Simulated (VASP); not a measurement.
Input of a VASP 6.6.1 run:

Contents of INCAR:

```
PREC = Accurate
ENCUT = 520
EDIFF = 1E-6
ISMEAR = -1
SIGMA = 0.05
LREAL = False
LASPH = True
NELM = 60
ALGO = Normal
ISIF = 2
LWAVE = False
LCHARG = False
LMAXMIX = 4
GGA = PE
```

KPOINTS

```
regular mesh
0
Gamma
  9 9 4
```

The input POSCAR:

```
TaSe2
1.0
    3.5098476785      0.0000000000      0.0000000000
   -1.7549238393      3.0396172530      0.0000000000
    0.0000000000      0.0000000000      6.5995988500
Ta Se
1 2
Direct
    0.0000000000      0.0000000000      0.0000000000
    0.3333333333      0.6666666667      0.2466072700
    0.6666666667      0.3333333333      0.7533927300
```

The input KPOINTS_OPT:

```
path GMKGALHA,LM,KH
20
line-mode
reciprocal
 0.0000000000  0.0000000000  0.0000000000  G
 0.5000000000  0.0000000000  0.0000000000  M

 0.5000000000  0.0000000000  0.0000000000  M
 0.3333333333  0.3333333333  0.0000000000  K

 0.3333333333  0.3333333333  0.0000000000  K
 0.0000000000  0.0000000000  0.0000000000  G

 0.0000000000  0.0000000000  0.0000000000  G
 0.0000000000  0.0000000000  0.5000000000  A

 0.0000000000  0.0000000000  0.5000000000  A
 0.5000000000  0.0000000000  0.5000000000  L

 0.5000000000  0.0000000000  0.5000000000  L
 0.3333333333  0.3333333333  0.5000000000  H

 0.3333333333  0.3333333333  0.5000000000  H
 0.0000000000  0.0000000000  0.5000000000  A

 0.5000000000  0.0000000000  0.5000000000  L
 0.5000000000  0.0000000000  0.0000000000  M

 0.3333333333  0.3333333333  0.0000000000  K
 0.3333333333  0.3333333333  0.5000000000  H
```

Potentials or basis: VASP PAW PBE potentials, release 64 (Ta_pv, Se).

Run with:

```sh
$ cat potpaw_PBE.64/Ta_pv/POTCAR potpaw_PBE.64/Se/POTCAR > POTCAR
$ mpirun -np 1 vasp_std > vasp.out
```

Q: Predict the pressure.

A: 1.4 GPa.

Q: What does it give for the band gap along the path?

A: None (metal or under the smearing width).

Forces on the atoms (eV/Å):
```
Ta   0.000  0.000  0.000
Se   0.000  0.000  0.332
Se   0.000  0.000 -0.332
```

Caveat: spin-orbit coupling is left out, which moves the levels of the heavy elements; this functional lacks dispersion, which binds the layers, so the pressure and a relaxed spacing across them are unreliable.

Time and hardware: the PBE band structure behind this (3 atoms in its input) needed 59 s of wall time on one MPI rank of Intel Xeon 6975P-C (Granite Rapids). The host was shared with other jobs, which can slow a run.
